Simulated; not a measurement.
# What moves the pressure of CuAu?

```yaml
crystal:
  lattice:
    - [2.80000, 0.00000, 0.00000]
    - [0.00000, 2.80000, 0.00000]
    - [0.00000, 0.00000, 3.67000]
  atoms:
    - { symbol: Cu, position: [0.50000, 0.50000, 0.50000] }
    - { symbol: Au, position: [0.00000, 0.00000, 0.00000] }
```

Atom numbers follow the list: Cu1, Au2.

The geometry is COD entry 9004223, unchecked; take it as a test cell.

Computed with DFT, PBE, all-electron LAPW, scalar-relativistic.

The runs use a Γ-centred 13×13×10 k mesh, Fermi–Dirac smearing of 0.05 eV, basis error target 0.25 meV/atom, no spin polarisation.

Spin–orbit coupling is off unless a change turns it on.

In this reference run the pressure is 6.6 GPa (positive in compression). Each change below is made alone, on the same k mesh, with fractional coordinates held unless an atom is moved; x, y and z are the Cartesian axes.

Problem. Order the changes by the shift of the pressure, most negative first.
A. functional pbesol
B. volume scaled by 0.98
C. functional lda
D. functional r2scan
E. volume scaled by 1.02
F. atom 1 (Cu) moved by (0.0354, 0.0354, 0.0000) Å

Solution. C (-14.0 GPa), A (-8.7 GPa), D (-5.0 GPa), E (-3.3 GPa), F (+0.1 GPa), B (+3.8 GPa).

Run times: 7 timed runs behind this (inputs of 2 atoms) took 43 s to 2.2 min of wall time each (median 88 s), on one thread of Intel Xeon 6975P-C (Granite Rapids), where recorded. Launch command of the longest: `dft run input.yaml --threads 1 --pin off --max-ram 2048MiB --backend cpu --events-out ev --progress --plain --runs-dir out`. Some hosts were shared with other jobs. The program was a development build.
